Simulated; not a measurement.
Input, command and steps of a relaxation.

```yaml
crystal:
  lattice:
    - [3.7870947935, 0.0, 0.0]
    - [0.0, 3.5191399732, 0.0]
    - [0.0, 0.0, 8.1498593087]
  atoms:
    - { symbol: Hf, position: [0.0, 0.5, 0.2581545733] }
    - { symbol: Hf, position: [0.5, 0.0, 0.7418454267] }
    - { symbol: Si, position: [0.0, 0.0, -0.0017062266] }
    - { symbol: Si, position: [0.5, 0.5, 0.0017062266] }
    - { symbol: Se, position: [0.0, 0.5, 0.620015409] }
    - { symbol: Se, position: [0.5, 0.0, 0.379984591] }
basis:
  ecutwfc: 420
kpoints:
  mp_grid: { grid: [10, 10, 4] }
hamiltonian:
  xc: pbesol
scf:
  occupations: { method: gaussian, width: 0.1 }
output:
  forces: true
  stress: true
  eigenvalues: true
relax:
  adjacent_minimum: "off"
  f_tol: 0.008
  max_steps: 40
  cell: { stress_tol: 0.015, fix: [a, angles] }
```

```bash
dft run input.yaml --threads 1 --pin off --max-ram 2560MiB --backend cpu --events-out ev --progress --plain --runs-dir out
```

All numbers below come from an electronic-structure code, DFT PBEsol, scalar-relativistic, plane waves, PAW.

Of 7 frames 6 are shown, positions in Å and forces in eV/Å; the SCF threshold varies from step to step. Steps run on the plane waves of an earlier cell, with a Pulay correction in the pressure. The basis is chosen afresh for the last frame, the zero of the energies, and at times for earlier ones too; energy and pressure can step there, also at an unchanged geometry. Where two frames share a geometry here, they differ by under 2 meV/atom and 0.3 GPa. The mark taken_back stands on steps that the optimiser undid.

```xyz
6
Lattice="3.7871 0.0000 0.0000 0.0000 3.5191 0.0000 0.0000 0.0000 8.1499" Properties=species:S:1:pos:R:3:forces:R:3 pbc="T T T" step=1 free_energy_over_end_meV_per_atom=0.86 pressure_GPa=-3.60
Hf    0.0000    1.7596    2.1039    0.0000    0.0000    0.0172
Hf    1.8935    0.0000    6.0459    0.0000    0.0000   -0.0172
Si    0.0000    0.0000   -0.0139    0.0000    0.0000   -0.0732
Si    1.8935    1.7596    0.0139    0.0000    0.0000    0.0732
Se    0.0000    1.7596    5.0530    0.0000    0.0000    0.0272
Se    1.8935    0.0000    3.0968    0.0000    0.0000   -0.0272
6
Lattice="3.7871 0.0000 0.0000 0.0000 3.5530 0.0000 0.0000 0.0000 8.0112" Properties=species:S:1:pos:R:3:forces:R:3 pbc="T T T" step=2 free_energy_over_end_meV_per_atom=1.73 pressure_GPa=-2.60 taken_back
Hf    0.0000    1.7765    2.0791    0.0000    0.0000    0.0180
Hf    1.8935    0.0000    5.9322    0.0000    0.0000   -0.0180
Si    0.0000    0.0000   -0.0235    0.0000    0.0000    0.0457
Si    1.8935    1.7765    0.0235    0.0000    0.0000   -0.0457
Se    0.0000    1.7765    4.9878    0.0000    0.0000   -0.2056
Se    1.8935    0.0000    3.0234    0.0000    0.0000    0.2056
6
Lattice="3.7871 0.0000 0.0000 0.0000 3.5352 0.0000 0.0000 0.0000 8.0823" Properties=species:S:1:pos:R:3:forces:R:3 pbc="T T T" step=3 free_energy_over_end_meV_per_atom=0.01 pressure_GPa=-3.21
Hf    0.0000    1.7676    2.0949    0.0000    0.0000   -0.0013
Hf    1.8935    0.0000    5.9874    0.0000    0.0000    0.0013
Si    0.0000    0.0000   -0.0189    0.0000    0.0000   -0.0151
Si    1.8935    1.7676    0.0189    0.0000    0.0000    0.0151
Se    0.0000    1.7676    5.0087    0.0000    0.0000    0.0248
Se    1.8935    0.0000    3.0736    0.0000    0.0000   -0.0248
6
Lattice="3.7871 0.0000 0.0000 0.0000 3.5382 0.0000 0.0000 0.0000 8.0854" Properties=species:S:1:pos:R:3:forces:R:3 pbc="T T T" step=4 free_energy_over_end_meV_per_atom=0.00 pressure_GPa=-3.32
Hf    0.0000    1.7691    2.0942    0.0000    0.0000    0.0075
Hf    1.8935    0.0000    5.9912    0.0000    0.0000   -0.0075
Si    0.0000    0.0000   -0.0196    0.0000    0.0000   -0.0041
Si    1.8935    1.7691    0.0196    0.0000    0.0000    0.0041
Se    0.0000    1.7691    5.0150    0.0000    0.0000   -0.0127
Se    1.8935    0.0000    3.0704    0.0000    0.0000    0.0127
6
Lattice="3.7871 0.0000 0.0000 0.0000 3.5373 0.0000 0.0000 0.0000 8.0849" Properties=species:S:1:pos:R:3:forces:R:3 pbc="T T T" step=5 free_energy_over_end_meV_per_atom=-0.01 pressure_GPa=-3.30
Hf    0.0000    1.7686    2.0951    0.0000    0.0000   -0.0067
Hf    1.8935    0.0000    5.9898    0.0000    0.0000    0.0067
Si    0.0000    0.0000   -0.0201    0.0000    0.0000    0.0014
Si    1.8935    1.7686    0.0201    0.0000    0.0000   -0.0014
Se    0.0000    1.7686    5.0132    0.0000    0.0000   -0.0016
Se    1.8935    0.0000    3.0717    0.0000    0.0000    0.0016
6
Lattice="3.7871 0.0000 0.0000 0.0000 3.5373 0.0000 0.0000 0.0000 8.0847" Properties=species:S:1:pos:R:3:forces:R:3 pbc="T T T" step=7 free_energy_over_end_meV_per_atom=0.00 pressure_GPa=-3.30
Hf    0.0000    1.7686    2.0947    0.0000    0.0000   -0.0005
Hf    1.8935    0.0000    5.9900    0.0000    0.0000    0.0005
Si    0.0000    0.0000   -0.0200    0.0000    0.0000    0.0000
Si    1.8935    1.7686    0.0200    0.0000    0.0000    0.0000
Se    0.0000    1.7686    5.0130    0.0000    0.0000   -0.0002
Se    1.8935    0.0000    3.0717    0.0000    0.0000    0.0002
```

It took 5.6 min on 1 thread of Arm Neoverse V1, with other jobs on the host, peak memory 0.73 GiB.

Spin–orbit coupling is left out, which can shift energies with elements as heavy as these.